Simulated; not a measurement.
CuO (Tenorite): relaxation of cell and atoms with PBEsol

CuO (Tenorite):

```
CELL_PARAMETERS angstrom
2.34465 -1.71340 0.00000
2.34465 1.71340 0.00000
-0.86055 0.00000 5.05944
ATOMIC_POSITIONS crystal
Cu 0.49680 0.00320 0.50000
Cu 0.00320 0.49680 0.00000
O 0.40560 0.57140 0.75370
O 0.57140 0.40560 0.25370
```

```json
{
 "Program": "unnamed code",
 "Task": "relaxation of cell and atoms",
 "Functional": "PBEsol",
 "Potentials or basis": "all-electron LAPW, scalar-relativistic",
 "Basis error allowed": "0.002 eV/atom",
 "k mesh": "10 × 10 × 5",
 "Occupations": "fermi-dirac, width 0.05 eV",
 "Spin": "no spin polarisation",
 "Target pressure": "20 GPa"
}
```

The relaxed volume is 8.78 Å³/atom, the relaxed cell is a = 2.806 Å, b = 2.806 Å, c = 4.987 Å, α = 101.72°, β = 101.72°, γ = 67.26° and the space group after relaxing (to 0.05 Å) is C2/c (No. 15). The energy change on relaxing (the enthalpy is what falls) is +65.9 meV/atom, the ionic steps are 10 and the pressure after relaxing is 20.0 GPa.

The path:
| step | energy change (eV) | largest force (eV/Å) | volume (Å³) |
| --- | --- | --- | --- |
| 1 | 0.0000 | 0.7567 | 40.65 |
| 2 | 0.0773 | 0.6142 | 37.36 |
| 3 | 0.2595 | 0.2165 | 35.24 |
| 4 | 0.2722 | 0.0565 | 35.10 |
| 5 | 0.2587 | 0.0065 | 35.18 |
| 6 | 0.2646 | 0.0102 | 35.13 |
| 7 | 0.2621 | 0.0007 | 35.15 |
| 8 | 0.2615 | 0.0007 | 35.15 |
| 9 | 0.2635 | 0.0002 | 35.13 |
| 10 | 0.2635 | 0.0002 | 35.13 |

Final structure:
```cif
data_structure
_symmetry_space_group_name_H-M 'P 1'
_symmetry_Int_Tables_number 1
_cell_length_a 2.8063
_cell_length_b 2.8063
_cell_length_c 4.9874
_cell_angle_alpha 101.721
_cell_angle_beta 101.721
_cell_angle_gamma 67.259
_cell_volume 35.13
loop_
_atom_site_label
_atom_site_type_symbol
_atom_site_fract_x
_atom_site_fract_y
_atom_site_fract_z
_atom_site_occupancy
Cu1 Cu 0.49425 0.99425 0.50185 1
Cu2 Cu 0.99425 0.49425 0.00185 1
O1 O 0.36897 0.61953 0.75185 1
O2 O 0.61953 0.36897 0.25185 1
```

Wall time 3.7 min on 2 threads of Intel(R) Xeon(R) 6975P-C (Granite Rapids), on a shared host, peak memory 0.82 GiB.

Caveat: the run has no spin polarisation.
